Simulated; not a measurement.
LDA, PBE, PBEsol and r²SCAN on ScAs

```
CELL_PARAMETERS angstrom
0.00000 2.74350 2.74350
2.74350 0.00000 2.74350
2.74350 2.74350 0.00000
ATOMIC_POSITIONS crystal
Sc 0.00000 0.00000 0.00000
As 0.50000 0.50000 0.50000
```

Atom numbers follow the list: Sc1, As2.

The conventional cell has a = 5.487 Å, b = 5.487 Å, c = 5.487 Å, α = 90.00°, β = 90.00°, γ = 90.00°. Sc (atom 1) has 6 As at 2.74 Å as nearest neighbours. Around As (atom 2) lie 6 Sc at 2.74 Å.

The cell is COD entry 9008711, as deposited and not checked against the literature; nothing was relaxed. It differs from other determinations.

One fixed cell is solved with several functionals by all-electron LAPW, scalar-relativistically. A positive pressure means that the functional wants a larger cell.

Numerical set-up: a Γ-centred 10×10×10 k mesh, Fermi–Dirac smearing of 0.03 eV, basis error target 0.5 meV/atom, no spin polarisation.

```json
{"setting": "PBE", "P (GPa)": "-0.16", "lowest level at Γ above −25 eV, from the valence-band top or, without a gap, the Fermi level (eV)": "-11.66"}
{"setting": "LDA", "P (GPa)": "-6.31", "lowest level at Γ above −25 eV, from the valence-band top or, without a gap, the Fermi level (eV)": "-11.66"}
{"setting": "PBEsol", "P (GPa)": "-3.61", "lowest level at Γ above −25 eV, from the valence-band top or, without a gap, the Fermi level (eV)": "-11.66"}
{"setting": "r²SCAN", "P (GPa)": "-0.58", "lowest level at Γ above −25 eV, from the valence-band top or, without a gap, the Fermi level (eV)": "-12.22"}
```

Cost: 4 timed runs behind this (inputs of 2 atoms) needed 10 to 23 s of wall time each, on one thread (processor not recorded). Launch command of the longest: `dft run input.yaml --threads 1 --pin off --max-ram 2048MiB --backend cpu --events-out ev --progress --plain --runs-dir out`. The program was a development build.
